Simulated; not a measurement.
# NiF2: two electronic states of one cell

An SCF can end in more than one state. Here NiF2, a database structure at a slightly changed volume, is run from each state found earlier: which lies lowest, and what else changes?

Computed, not measured: unnamed code, DFT, PBE, with U_eff = 4.29 eV on Ni d, plane waves, PAW.

## 1. Geometry

It takes space group P4_2/mnm (No. 136, tetragonal). The conventional cell has a = 4.618 Å, b = 4.618 Å, c = 3.063 Å, α = 90.00°, β = 90.00°, γ = 90.00°. Ni (site symmetry mmm) is surrounded by 6 F at 1.97 to 2.01 Å. F (site symmetry m2m) has 3 Ni at 1.97 to 2.01 Å as nearest neighbours.

Its coordinates follow in the input file.

The states: A, Ni1 up, Ni2 up (collinear spin); B, Ni1 up, Ni2 down (collinear spin). Each run reads its own saved solution as saved_state.

## 2. State A: the run

input.yaml

```yaml
crystal:
  lattice:
    - [4.61815105, 0.0, 0.0]
    - [0.0, 4.61815105, 0.0]
    - [0.0, 0.0, 3.06281006]
  atoms:
    - { symbol: Ni, position: [0.0, 0.0, 0.0], spin: 2.0 }
    - { symbol: Ni, position: [0.5, 0.5, 0.5], spin: 2.0 }
    - { symbol: F, position: [0.3012, 0.3012, 0.0] }
    - { symbol: F, position: [0.1988, 0.8012, 0.5] }
    - { symbol: F, position: [0.6988, 0.6988, 0.0] }
    - { symbol: F, position: [0.8012, 0.1988, 0.5] }
kpoints:
  mp_grid: { grid: [4, 4, 6], shift: [0.0, 0.0, 0.5] }
magnetization:
  spin_polarized: true
scf:
  occupations: { method: fermi_dirac }
  lower_state_search: "off"
  max_iter: 200
hamiltonian:
  pseudopotentials: { kind: paw }
  xc: pbe
  hubbard:
    projectors: all-electron-ortho-atomic
    sites: [{ species: Ni, l: d, u_eff: 4.29 }]
basis:
  ecutwfc: 420
  fft_grid_basis: typed
output:
  forces: true
  stress: true
  eigenvalues: true
  bader: true
  populations: true
  elf: true
  write_potential: true
  volumetric_format: npy
  dos:
    e_range: [-12, 8]
    de: 0.05
    projected: { site_lists: { F: [F], Ni: [Ni] } }
checkpoint:
  read: saved_state
```

## 4. Run from state B

input.yaml, as its differences from that of step 2:

```diff
@@ -7,9 +7,20 @@
     - { symbol: Ni, position: [0.0, 0.0, 0.0], spin: 2.0 }
-    - { symbol: Ni, position: [0.5, 0.5, 0.5], spin: 2.0 }
-    - { symbol: F, position: [0.3012, 0.3012, 0.0] }
-    - { symbol: F, position: [0.1988, 0.8012, 0.5] }
-    - { symbol: F, position: [0.6988, 0.6988, 0.0] }
-    - { symbol: F, position: [0.8012, 0.1988, 0.5] }
+    - { symbol: Ni, position: [0.5, 0.5, 0.5], spin: -2.0 }
+    - { symbol: F, position: [0.3012, 0.3012, 0.0], spin: 0.0 }
+    - { symbol: F, position: [0.1988, 0.8012, 0.5], spin: 0.0 }
+    - { symbol: F, position: [0.6988, 0.6988, 0.0], spin: 0.0 }
+    - { symbol: F, position: [0.8012, 0.1988, 0.5], spin: 0.0 }
 kpoints:
   mp_grid: { grid: [4, 4, 6], shift: [0.0, 0.0, 0.5] }
+  band_path:
+    path:
+      - [0.0, 0.0, 0.0]
+      - [0.0, 0.5, 0.0]
+      - [0.5, 0.5, 0.0]
+      - [0.0, 0.0, 0.0]
+      - [0.0, 0.0, 0.5]
+      - [0.0, 0.5, 0.5]
+      - [0.5, 0.5, 0.5]
+      - [0.0, 0.0, 0.5]
+    npoints: 7
 magnetization:
```

(Steps that only read results are left out.)

Before running it: what results should come out? Wanted: for each run, free energy; largest site moment; size of the net moment; gap; pressure; largest force.

As calculated:

```csv
state,free energy (meV/atom),largest site moment (μB),size of the net moment (μB/cell),gap (eV),pressure (GPa),largest force (eV/Å),SCF cycles
A,9.9,1.73,4.00,3.61,9.5,0.14,10
B,0.0,1.71,0.00,4.18,9.1,0.12,13
```

**Reading.** State B lies lowest, 9.9 meV per atom under state A. Gaps that take in a band path and gaps read on the mesh alone aren't sampled alike. Every run converged, so convergence alone does not show that a state is the lowest.

Keep in mind: gaps of Fe, Co and Ni magnets can come out low on these datasets.

Of two timed runs behind this (inputs of 6 atoms), the shorter took 49 s of wall time and the longer 55 s, on one thread (processor not recorded). The program was a development build.
